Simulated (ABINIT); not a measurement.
The system is InP.

```
CELL_PARAMETERS angstrom
4.16811 0.00000 0.00000
-2.08406 3.60969 0.00000
0.00000 0.00000 6.83999
ATOMIC_POSITIONS crystal
In 0.33333 0.66667 0.00020
In 0.66667 0.33333 0.50020
P 0.33333 0.66667 0.37480
P 0.66667 0.33333 0.87480
```

Measurements of this composition are mostly on another form, of space group No. 216.

Base run:

* Program: ABINIT 10.8.3 (patched build)
* Functional: AM05
* Potentials or basis: JTH PAW PBE v2.0
* Cutoff: 599 eV
* k mesh: 7 × 7 × 4
* Occupations: fermi-dirac, width 0.05 eV
* Spin: no spin polarisation

Its results: band gap on the k mesh 0.63 eV, direct; pressure -0.6 GPa; largest force 0.006 eV/Å.

Task: After a change of settings the same cell gave: band gap on the k mesh 0.59 eV, direct; pressure -1.6 GPa; largest force 0.005 eV/Å. Which change was it?
A. functional from AM05 to HCTH407
B. functional from AM05 to SOGGA
C. functional from AM05 to PBEsol; k mesh from 7 × 7 × 4 to 3 × 3 × 2

Result: B.

Caveats: the PAW data sets were made with another functional, which shifts forces and pressure a little; spin-orbit coupling is left out, which moves the levels of the heavy elements.

Runs at the PBE level aren't shown here.

Wall time of the runs with 4 atoms in the input: PBEsol single point, 29 s; AM05 band structure, 2.9 min; SOGGA band structure, 3.4 min; HCTH407 band structure, 4.2 min. They ran on one thread of Arm Neoverse V1. Launch command: `abinit run.abi > log 2>&1`. The times give a sense of scale, and aren't a controlled comparison. The hosts were shared with other jobs.
